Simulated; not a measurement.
## SiO$_{2}$: course of a relaxation

The calculation used an electronic-structure code, DFT r2SCAN, scalar-relativistic, plane waves, PAW. Run with 500 eV cutoff, 4×6×6 k-mesh, Gaussian smearing of 0.02 eV, no spin polarisation.

What was changed: relaxed at 10 GPa.

Other phases may be more stable at this pressure.

Command:

```bash
dft run input.yaml --threads 2 --pin off --max-ram 5120MiB --backend cpu --events-out ev --progress --plain --runs-dir out
```

Input:

```yaml
crystal:
  lattice:
    - [7.7798060089, 0.0, 0.0]
    - [0.0, 4.1113917987, 2.2535692953]
    - [0.0, -4.1113917987, 2.2535692953]
  atoms:
    - { symbol: Si, position: [0.9364183483, 0.6660803244, 0.343272241] }
    - { symbol: Si, position: [0.4364183483, 0.343272241, 0.6660803244] }
    - { symbol: Si, position: [0.5635816517, 0.6660803244, 0.343272241] }
    - { symbol: Si, position: [0.0635816517, 0.343272241, 0.6660803244] }
    - { symbol: O, position: [0.0, 0.6551619985, 0.6551619985] }
    - { symbol: O, position: [0.5617166775, 0.0423683616, 0.4425101781] }
    - { symbol: O, position: [0.25, 0.2329760412, 0.5222427413] }
    - { symbol: O, position: [0.4382833225, 0.4425101781, 0.0423683616] }
    - { symbol: O, position: [0.75, 0.5222427413, 0.2329760412] }
    - { symbol: O, position: [0.0617166775, 0.4425101781, 0.0423683616] }
    - { symbol: O, position: [0.5, 0.6551619985, 0.6551619985] }
    - { symbol: O, position: [0.9382833225, 0.0423683616, 0.4425101781] }
basis:
  ecutwfc: 500
kpoints:
  mp_grid: { grid: [4, 6, 6] }
hamiltonian:
  xc: r2scan
scf:
  occupations: { method: gaussian, width: 0.02 }
output:
  forces: true
  stress: true
  eigenvalues: true
relax:
  adjacent_minimum: "off"
  f_tol: 0.008
  max_steps: 50
  cell: { stress_tol: 0.08, p_target: 10.0 }
```

F is the free energy. Steps run on the plane waves of an earlier cell, but the last one, and at times one on the way, on a freshly chosen basis, so a repeated geometry can differ a little in energy. The relaxation lowers the enthalpy F + PV at the target pressure, so F itself can rise.

Steps:

```csv
step,F − F(1) (eV),largest force component (eV/Å),V (Å³/atom),P (GPa)
1,0.0000,1.481,12.014,23.96
2,-0.4831,0.914,12.285,16.86
3,-0.7720,0.271,12.468,9.74
4,-0.4194,0.107,11.895,10.16
5,-0.4211,0.165,11.881,10.06
6,-0.4183,0.004,11.875,10.00
7,-0.4174,0.004,11.875,10.00
```

Relaxed structure:

```cif
data_structure
_symmetry_space_group_name_H-M 'P 1'
_symmetry_Int_Tables_number 1
_cell_length_a 7.8192
_cell_length_b 4.6856
_cell_length_c 4.6856
_cell_angle_alpha 123.890
_cell_angle_beta 90.000
_cell_angle_gamma 90.000
_cell_volume 142.50
loop_
_atom_site_label
_atom_site_type_symbol
_atom_site_fract_x
_atom_site_fract_y
_atom_site_fract_z
_atom_site_occupancy
Si1 Si 0.93549 0.66389 0.34560 1
Si2 Si 0.43549 0.34560 0.66389 1
Si3 Si 0.56451 0.66389 0.34560 1
Si4 Si 0.06451 0.34560 0.66389 1
O1 O 0.00000 0.68133 0.68133 1
O2 O 0.57143 0.04693 0.43449 1
O3 O 0.25000 0.21796 0.49158 1
O4 O 0.42857 0.43449 0.04693 1
O5 O 0.75000 0.49158 0.21796 1
O6 O 0.07143 0.43449 0.04693 1
O7 O 0.50000 0.68133 0.68133 1
O8 O 0.92857 0.04693 0.43449 1
```

Symmetry: Ama2, No. 40, orthorhombic system. Conventional cell: a = 7.819 Å, b = 8.270 Å, c = 4.407 Å, α = 90.00°, β = 90.00°, γ = 90.00°. Si (site symmetry 1) has 4 O at 1.60 to 1.61 Å as nearest neighbours. Around O (site symmetry 2) lie 2 Si at 1.61 Å. O (site symmetry 1) is surrounded by 2 Si at 1.60 Å. O (site symmetry m) is surrounded by 2 Si at 1.60 Å.

The run converged. The run took 2.1 min on 2 threads of AMD EPYC 7R43 64-Core Processor (Zen 3), with other jobs on the host, peak memory 0.83 GiB.